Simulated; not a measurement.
Runs of the program on HgPt. The structure is tetragonal, space group P4/mmm (No. 123). Conventional cell: a = 2.971 Å, b = 2.971 Å, c = 3.825 Å, α = 90.00°, β = 90.00°, γ = 90.00°. Hg (site symmetry 4/mmm) has 8 Pt at 2.84 Å and 4 Hg at 2.97 Å as nearest neighbours. Around Pt (site symmetry 4/mmm) lie 8 Hg at 2.84 Å and 4 Pt at 2.97 Å.

```csv
level,gap on the mesh (eV),pressure (GPa),relaxed volume (Å³/atom)
PBEsol+D4,none,0.0,16.86
PBEsol+D3(BJ)-ATM,none,0.0,16.76
PBEsol,none,0.0,17.17
PBEsol+D3(BJ),none,0.0,(a)
```

Alike in all rows: task relaxation of cell and atoms; potentials or basis built-in PAW; no spin polarisation; cell relaxed; k mesh 9 × 9 × 7; cutoff (eV) 420; smearing fermi-dirac 0.05 eV.

Question: Fill in the values left out.

Answer: (a) 16.62.

Caveats: the plane-wave basis is chosen anew once the cell has moved, so the energies of steps on either side of that aren't comparable; the PAW data sets come from PBE, with cores solved anew for the run's functional, which leaves a small shift of forces and pressure; pairwise dispersion overbinds metals, which lowers pressure and volume (some runs).

A k mesh can miss the band edges, and the runs leave out spin-orbit coupling on Hg, Pt.

A gap of «none» marks a metal or a gap under the smearing width.

Cost: 4 timed runs behind this (inputs of 2 atoms) took 11 s of wall time each, on 2 threads of Arm Neoverse N1. Among them: PBEsol+D3(BJ) cell relaxation, 11 s; PBEsol cell relaxation, 11 s; PBEsol+D4 cell relaxation, 11 s. The times give a sense of scale, and aren't a controlled comparison. The hosts were shared, so the times are rough. The program was a development build.
